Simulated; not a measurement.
## La$_{2}$SeO$_{2}$: levels along high-symmetry lines

```yaml
crystal:
  lattice:
    - [4.07000, 0.00000, 0.00000]
    - [-2.03500, 3.52472, 0.00000]
    - [0.00000, 0.00000, 7.12400]
  atoms:
    - { symbol: La, position: [0.33333, 0.66667, 0.29000] }
    - { symbol: La, position: [0.66667, 0.33333, 0.71000] }
    - { symbol: Se, position: [0.00000, 0.00000, 0.00000] }
    - { symbol: O, position: [0.33333, 0.66667, 0.62000] }
    - { symbol: O, position: [0.66667, 0.33333, 0.38000] }
```

Atom numbers follow the list: La1, La2, Se3, O4, O5.

The cell is COD entry 2310832, as deposited and not checked against the literature; nothing was relaxed.

No spin–orbit coupling, which matters for the heavy atoms here.

Level of theory: DFT, PBE, all-electron LAPW, scalar-relativistic.

Settings: a Γ-centred 6×6×3 k mesh, Fermi–Dirac smearing of 0.03 eV, basis error target 0.5 meV/atom, no spin polarisation.

Points in fractions of the reciprocal vectors of this cell: Γ (0, 0, 0), M (0.5, 0, 0), K (0.333, 0.333, 0), A (0, 0, 0.5), L (0.5, 0, 0.5), H (0.333, 0.333, 0.5). The path joins them by straight lines in the order Γ–M–K–Γ–A–L–H–A–L; legs that retrace an earlier one aren't tabulated. Energies are in eV from the top of the valence band.

Problem. Metal or insulator at this level of theory?

Solution. An insulator or semiconductor: gap 2.41 eV, indirect from A (0, 0, 0.5) to Γ.

Problem. Tabulate bands 46 to 52, counted from the lowest band of the run, along the path.

Solution. 
| k (1/Å) | point | band 46 | band 47 | band 48 | band 49 | band 50 | band 51 | band 52 |
| --- | --- | --- | --- | --- | --- | --- | --- | --- |
| 0.00 | Γ | -2.70 | -0.64 | -0.12 | -0.12 | 2.41 | 3.68 | 3.68 |
| 0.22 |  | -2.38 | -0.71 | -0.54 | -0.22 | 2.59 | 3.68 | 3.74 |
| 0.45 |  | -2.06 | -1.34 | -0.84 | -0.41 | 2.78 | 3.61 | 3.83 |
| 0.67 |  | -1.95 | -1.87 | -1.06 | -0.54 | 2.68 | 3.55 | 3.85 |
| 0.89 | M | -1.91 | -1.77 | -1.15 | -0.58 | 2.54 | 3.50 | 3.85 |
| 1.02 |  | -1.94 | -1.67 | -1.20 | -0.72 | 2.57 | 3.51 | 3.84 |
| 1.15 |  | -1.96 | -1.53 | -1.30 | -1.05 | 2.57 | 3.57 | 3.82 |
| 1.28 |  | -1.84 | -1.59 | -1.41 | -1.27 | 2.48 | 3.69 | 3.80 |
| 1.41 | K | -1.67 | -1.67 | -1.67 | -1.23 | 2.42 | 3.73 | 3.83 |
| 1.66 |  | -1.75 | -1.61 | -1.28 | -1.19 | 2.66 | 3.72 | 3.75 |
| 1.92 |  | -2.01 | -1.40 | -0.94 | -0.66 | 2.83 | 3.71 | 3.79 |
| 2.18 |  | -2.31 | -0.72 | -0.65 | -0.26 | 2.63 | 3.71 | 3.74 |
| 2.44 | Γ | -2.70 | -0.64 | -0.12 | -0.12 | 2.41 | 3.68 | 3.68 |
| 2.55 |  | -2.61 | -0.74 | -0.10 | -0.10 | 2.46 | 3.69 | 3.69 |
| 2.66 |  | -2.39 | -0.99 | -0.06 | -0.06 | 2.58 | 3.57 | 3.72 |
| 2.77 |  | -2.08 | -1.32 | -0.02 | -0.02 | 2.74 | 3.41 | 3.75 |
| 2.88 | A | -1.81 | -1.61 | 0.00 | 0.00 | 2.83 | 3.31 | 3.76 |
| 3.10 |  | -1.99 | -1.38 | -0.27 | -0.14 | 2.97 | 3.19 | 3.71 |
| 3.32 |  | -2.36 | -1.17 | -0.65 | -0.43 | 3.06 | 3.24 | 3.74 |
| 3.54 |  | -1.96 | -1.33 | -0.84 | -0.65 | 3.00 | 3.24 | 3.79 |
| 3.77 | L | -1.81 | -1.60 | -0.90 | -0.72 | 2.99 | 3.14 | 3.79 |
| 3.90 |  | -1.73 | -1.55 | -0.90 | -0.74 | 3.07 | 3.09 | 3.79 |
| 4.02 |  | -1.57 | -1.44 | -0.91 | -0.80 | 2.96 | 3.25 | 3.79 |
| 4.15 |  | -1.42 | -1.36 | -0.92 | -0.88 | 2.84 | 3.45 | 3.79 |
| 4.28 | H | -1.35 | -1.33 | -0.93 | -0.93 | 2.78 | 3.55 | 3.78 |
| 4.54 |  | -1.61 | -1.32 | -0.87 | -0.78 | 3.01 | 3.40 | 3.66 |
| 4.80 |  | -2.14 | -1.18 | -0.71 | -0.53 | 3.22 | 3.27 | 3.58 |
| 5.05 |  | -2.05 | -1.33 | -0.33 | -0.19 | 3.01 | 3.19 | 3.68 |
| 5.31 | A | -1.81 | -1.61 | 0.00 | 0.00 | 2.83 | 3.31 | 3.76 |

Kohn–Sham gaps of semilocal functionals usually fall short of measured ones.

Time and hardware: the run behind this (5 atoms in its input) took 66 s of wall time on 2 threads (processor not recorded). The program was a development build.
